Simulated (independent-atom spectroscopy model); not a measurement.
Ion backscattering of ZrGeO₄

Material: ZrGeO₄, density 6.057 g/cm³ (from a cell in the Crystallography Open Database). Calculated for a thin film: kinematic factor at the mean atomic weight, Rutherford cross section in the laboratory frame with L'Ecuyer screening, area = atoms × cross section. Energy loss, isotope splitting and nuclear resonances are left out, resolution is ideal, and atoms about as light as the ion give no peak.

Input settings:

```yaml
task: "rbs"
elements: ["Zr", "Ge", "O"]
counts: [1, 1, 4]
density: 6.057   # g/cm^3
ion: "He"
ion_energy: 2.0   # MeV
scattering_angle: 170   # deg
```

Conditions: 2 MeV ⁴He ions, scattering angle 170°.

```tsv
energy (keV)	assignment	relative intensity	kinematic factor	cross section (b/sr)
725	O	14.2	0.3625	0.0741
1607	Ge	64.0	0.8033	1.33
1680	Zr	100.0	0.8401	2.08
```

**Question.** How do the shares of the listed intensity compare with the atomic fractions?

**Answer.** Zr: 56.1 % of the intensity, 16.7 % of the atoms; Ge: 35.9 % of the intensity, 16.7 % of the atoms; O: 8.0 % of the intensity, 66.7 % of the atoms. The Rutherford cross section grows roughly as Z².
